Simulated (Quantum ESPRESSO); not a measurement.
# Rb (Im-3m) in Quantum ESPRESSO: notebook, part 2 of 2

Quantum ESPRESSO 7.5.

### Step 4. Single point, LDA, 84.52 Å³/atom

The input, pw.in:

```
&CONTROL
  calculation = 'scf'
  prefix = 'pwscf'
  outdir = './tmp'
  pseudo_dir = './pseudo'
  tstress = .true.
  disk_io = 'nowf'
/
&SYSTEM
  ibrav = 0
  nat = 1
  ntyp = 1
  ecutwfc = 45
  ecutrho = 360
  nbnd = 10
  occupations = 'smearing'
  smearing = 'fd'
  degauss = 0.00367493
/
&ELECTRONS
  conv_thr = 2d-10
  electron_maxstep = 120
  mixing_beta = 0.5
/
ATOMIC_SPECIES
Rb    85.4678 rb_lda_v1.uspp.F.UPF
CELL_PARAMETERS angstrom
  -2.7646237353    2.7646237353    2.7646237353
   2.7646237353   -2.7646237353    2.7646237353
   2.7646237353    2.7646237353   -2.7646237353
ATOMIC_POSITIONS crystal
Rb     0.0000000000    0.0000000000    0.0000000000
K_POINTS automatic
7 7 7 0 0 0
```

Started as:

```sh
> OMP_NUM_THREADS=1 mpirun -n 2 pw.x -nk 2 -in pw.in > pw.out
```

Results (log left out):

```yaml
Free_energy: -724.6806 eV
Pressure: -0.3 GPa
Band_gap_on_the_k_mesh: none (metal or under the smearing width)
```

### Step 5. Single point, LDA, 86.28 Å³/atom

Changes to pw.in since step 4:

```diff
@@ -27,5 +27,5 @@
 CELL_PARAMETERS angstrom
-  -2.7646237353    2.7646237353    2.7646237353
-   2.7646237353   -2.7646237353    2.7646237353
-   2.7646237353    2.7646237353   -2.7646237353
+  -2.7836907084    2.7836907084    2.7836907084
+   2.7836907084   -2.7836907084    2.7836907084
+   2.7836907084    2.7836907084   -2.7836907084
 ATOMIC_POSITIONS crystal
```

Started as:

```sh
> OMP_NUM_THREADS=1 mpirun -n 2 pw.x -nk 2 -in pw.in > pw.out
```

Hardware: 2 MPI ranks of Intel Xeon 6975P-C (Granite Rapids), shared host.

The run converged. Its results:

```yaml
Free_energy: -724.6773 eV
Pressure: -0.3 GPa
Band_gap_on_the_k_mesh: none (metal or under the smearing width)
```

### Step 6. Single point, LDA, 88.04 Å³/atom

Changes to pw.in since step 5:

```diff
@@ -27,5 +27,5 @@
 CELL_PARAMETERS angstrom
-  -2.7836907084    2.7836907084    2.7836907084
-   2.7836907084   -2.7836907084    2.7836907084
-   2.7836907084    2.7836907084   -2.7836907084
+  -2.8025000000    2.8025000000    2.8025000000
+   2.8025000000   -2.8025000000    2.8025000000
+   2.8025000000    2.8025000000   -2.8025000000
 ATOMIC_POSITIONS crystal
```

Potentials or basis: GBRV 1.5 LDA.

Started as:

```sh
> OMP_NUM_THREADS=1 mpirun -n 2 pw.x -nk 2 -in pw.in > pw.out
```

Hardware: 2 MPI ranks of Intel Xeon 6975P-C (Granite Rapids), shared host.

The run converged. Its results:

```
Free energy            : -724.6734 eV
Pressure               : -0.4 GPa
Band gap on the k mesh : none (metal or under the smearing width)
```

### Step 7. Single point, LDA, 89.80 Å³/atom

Changes to pw.in since step 6:

```diff
@@ -27,5 +27,5 @@
 CELL_PARAMETERS angstrom
-  -2.8025000000    2.8025000000    2.8025000000
-   2.8025000000   -2.8025000000    2.8025000000
-   2.8025000000    2.8025000000   -2.8025000000
+  -2.8210601435    2.8210601435    2.8210601435
+   2.8210601435   -2.8210601435    2.8210601435
+   2.8210601435    2.8210601435   -2.8210601435
 ATOMIC_POSITIONS crystal
```

Started as:

```sh
> OMP_NUM_THREADS=1 mpirun -n 2 pw.x -nk 2 -in pw.in > pw.out
```

It converged, with:

```
Free energy            : -724.6692 eV
Pressure               : -0.4 GPa
Band gap on the k mesh : none (metal or under the smearing width)
```

### Step 8. Single point, LDA, 91.57 Å³/atom

Changes to pw.in since step 7:

```diff
@@ -27,5 +27,5 @@
 CELL_PARAMETERS angstrom
-  -2.8210601435    2.8210601435    2.8210601435
-   2.8210601435   -2.8210601435    2.8210601435
-   2.8210601435    2.8210601435   -2.8210601435
+  -2.8393792292    2.8393792292    2.8393792292
+   2.8393792292   -2.8393792292    2.8393792292
+   2.8393792292    2.8393792292   -2.8393792292
 ATOMIC_POSITIONS crystal
```

Started as:

```sh
> OMP_NUM_THREADS=1 mpirun -n 2 pw.x -nk 2 -in pw.in > pw.out
```

Results (log left out):

```
Free energy            : -724.6645 eV
Pressure               : -0.4 GPa
Band gap on the k mesh : none (metal or under the smearing width)
```

### Step 9. Single point, LDA, 93.33 Å³/atom

Changes to pw.in since step 8:

```diff
@@ -27,5 +27,5 @@
 CELL_PARAMETERS angstrom
-  -2.8393792292    2.8393792292    2.8393792292
-   2.8393792292   -2.8393792292    2.8393792292
-   2.8393792292    2.8393792292   -2.8393792292
+  -2.8574649348    2.8574649348    2.8574649348
+   2.8574649348   -2.8574649348    2.8574649348
+   2.8574649348    2.8574649348   -2.8574649348
 ATOMIC_POSITIONS crystal
```

Potentials or basis: GBRV 1.5 LDA.

Started as:

```sh
> OMP_NUM_THREADS=1 mpirun -n 2 pw.x -nk 2 -in pw.in > pw.out
```

The run converged. Its results:

```yaml
Free_energy: -724.6595 eV
Pressure: -0.5 GPa
Band_gap_on_the_k_mesh: none (metal or under the smearing width)
```

### Step 10. Equation of state, LDA

This step only gathers the single runs of the series.

Results:

```yaml
Equilibrium_volume: "77.90 Å³/atom (rough: see the caveat)"
Bulk_modulus: 4.1 GPa (rough)
```

Energy against volume, from the lowest point:
```tsv
volume (Å³/atom)	energy (meV/atom)
82.761	0.00
84.522	2.65
86.283	5.96
88.043	9.77
89.804	14.04
91.565	18.72
93.326	23.77
```

Caveat: the minimum lies near or beyond the end of the volumes run.

### Step 11. The reference run

An earlier run on the cell as given: functional PBEsol; potentials or basis GBRV 1.5 PBEsol; cutoff 612 eV; density cutoff 4898 eV; k mesh 7 × 7 × 7; occupations fermi-dirac, width 0.05 eV; no spin polarisation.

* Pressure: -0.1 GPa
* Band gap on the k mesh: none (metal or under the smearing width)

### Step 12. The runs side by side

```tsv
task	level	potentials or basis	form of the LDA correlation	gap on the mesh (eV)	pressure (GPa)
band structure	PBEsol	GBRV 1.5 PBEsol	-	none	-0.1
equation of state	LDA	GBRV 1.5 LDA	PZ81	-	-
single point	PBEsol	GBRV 1.5 PBEsol	-	none	-0.1
```

Alike in all rows: no spin polarisation; cell as given; k mesh 7 × 7 × 7; cutoff (eV) 612; smearing fermi-dirac 0.05 eV.

Caveats: some levels on the path didn't converge (some runs); the minimum lies near or beyond the end of the volumes run (some runs).

Absolute energies hang on the potentials; compare differences alone.
